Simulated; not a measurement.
C2H4 on a (001) slab of MoS$_{2}$ (R3m (No. 160)), 3 planes, outer planes S (top) and S (bottom), 1 a cell of 34.4 Å², relaxed and still whole (its atoms last):

```xyz
18
Lattice="6.3059 0.0000 0.0000 -3.1529 5.4611 0.0000 0.0000 0.0000 21.1272" Properties=species:S:1:pos:R:3 pbc="T T T"
S     3.1529    1.8204    8.0000
S     1.5765    4.5509    8.0000
S     0.0000    1.8204    8.0000
S    -1.5765    4.5509    8.0000
Mo    1.5757    0.9100    9.5676
Mo   -0.0005    3.6409    9.5718
Mo    4.7297    0.9110    9.5667
Mo    3.1537    3.6407    9.5655
S     3.1526    1.8209   11.1370
S     1.5814    4.5529   11.1321
S    -0.0011    1.8183   11.1372
S    -1.5803    4.5516   11.1353
C    -0.1627    4.4934   14.2788
C     0.4245    3.2974   14.3111
H    -1.1566    4.6583   14.6981
H     0.3240    5.3581   13.8235
H     1.4147    3.1339   13.8818
H    -0.0623    2.4297   14.7599
```

Method: DFT PBE+D3(BJ), scalar-relativistic, plane waves, PAW. Settings: cutoff 420 eV, Γ-centred mesh 3×3×1 on the computed 18-atom cell, Gaussian smearing of 0.05 eV; no spin polarisation. A dipole correction removes the field between periodic images along c.

It binds with 0.26 eV a molecule against the clean slab and the free molecule (no zero-point or thermal terms); its shortest contact is H–S 3.08 Å. Take first-order desorption with no barrier to adsorption, no reaction on the face and an assumed prefactor of 10^13 s⁻¹.

Problem. How long does a molecule stay at 473 K?

Solution. τ = ν⁻¹·exp(E/k_BT) with k_BT = 0.0408 eV: E/k_BT = 6.4, so τ ≈ 6×10^-11 s. At about one hit a site a second (10⁻⁶ mbar) the coverage is near τ × 1 s⁻¹, so a layer needs more than atmospheric pressure.

Problem. Where does its peak lie in a desorption experiment heated at 1 K/s?

Solution. The peak obeys E/(k_B·T_p²) = (ν/β)·exp(−E/k_BT_p). Solving gives T_p ≈ 97 K (E/k_BT_p = 31.1). An error of 0.1 eV in E moves it by about 37 K, and larger molecules have larger prefactors, which lowers it.

Problem. Is this physisorption or chemisorption?

Solution. The tightest contact, C–S 3.45 Å, is 1.91 times the sum of covalent radii, and deformation and lateral interaction add up to -0.02 eV; under 0.01 e cross the plane between them. This is physisorption.

Wall time of the runs, where recorded: PBE+D3(BJ) single point (3 runs, 6 to 18 atoms), 2 to 12 s each on 4 threads; PBE+D3(BJ) cell relaxation (3 atoms), 31 s on one thread; PBE+D3(BJ) relaxation (5 runs, 6 to 18 atoms), 10 s to 9.7 min each on 4 threads. They ran on various Arm Neoverse and Intel Xeon processors. Launch command of the longest: `dft run input.yaml --threads 4 --pin off --max-ram 10240MiB --backend cpu --events-out ev --progress --plain --runs-dir out`. Each time covers all that its run computed. The hosts were shared, so the times are rough. The program was a development build.
